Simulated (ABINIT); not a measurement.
MnSe:

```
Se Mn
1.0
     0.00000    2.91000    2.91000
     2.91000    0.00000    2.91000
     2.91000    2.91000    0.00000
Se Mn
1 1
Direct
  0.75000 0.75000 0.75000
  0.00000 0.00000 0.00000
```

| Item | Value |
| --- | --- |
| Program | ABINIT 10.8.3 (patched build) |
| Task | relaxation of cell and atoms |
| Functional | LDA |
| Potentials or basis | PseudoDojo NC SR LDA v0.4.1 standard |
| Cutoff | 1306 eV |
| k mesh | 6 × 6 × 6 |
| Occupations | fermi-dirac, width 0.05 eV |
| Spin | collinear spin, ferromagnetic start |
| Starting moments | [0.0, 4.0] μB |

At the start: pressure -3.4 GPa; volume 24.64 Å³/atom.

**Question.** How do energy, volume and symmetry change on relaxing?

**Answer.** Over 4 steps the energy falls by 21.8 meV/atom and the volume is 22.55 Å³/atom (-8.5 %); space group F-43m (No. 216, to 0.05 Å); moment 4.49 μB per cell.

The path:
```
step  energy change (eV)  largest force (eV/Å)  pressure (GPa)  volume (Å³)
   1              0.0000                0.0000           -3.42        49.28
   2             -0.0103                0.0000           -3.03        48.77
   3             -0.0435                0.0000           -0.08        45.18
   4             -0.0435                0.0000            0.01        45.10
```

Final structure:
```cif
data_structure
_symmetry_space_group_name_H-M 'P 1'
_symmetry_Int_Tables_number 1
_cell_length_a 3.9953
_cell_length_b 3.9953
_cell_length_c 3.9953
_cell_angle_alpha 60.000
_cell_angle_beta 60.000
_cell_angle_gamma 60.000
_cell_volume 45.10
loop_
_atom_site_label
_atom_site_type_symbol
_atom_site_fract_x
_atom_site_fract_y
_atom_site_fract_z
_atom_site_occupancy
Se1 Se 0.75000 0.75000 0.75000 1
Mn1 Mn 0.00000 0.00000 0.00000 1
```

Caveat: a cell with one magnetic atom can't hold antiferromagnetic order, which such compounds often take.

Cost: the LDA cell relaxation behind this (2 atoms in its input) needed 14 min (wall time) on one thread of Arm Neoverse V2. The command was `abinit run.abi > log 2>&1`. The host was shared with other jobs.
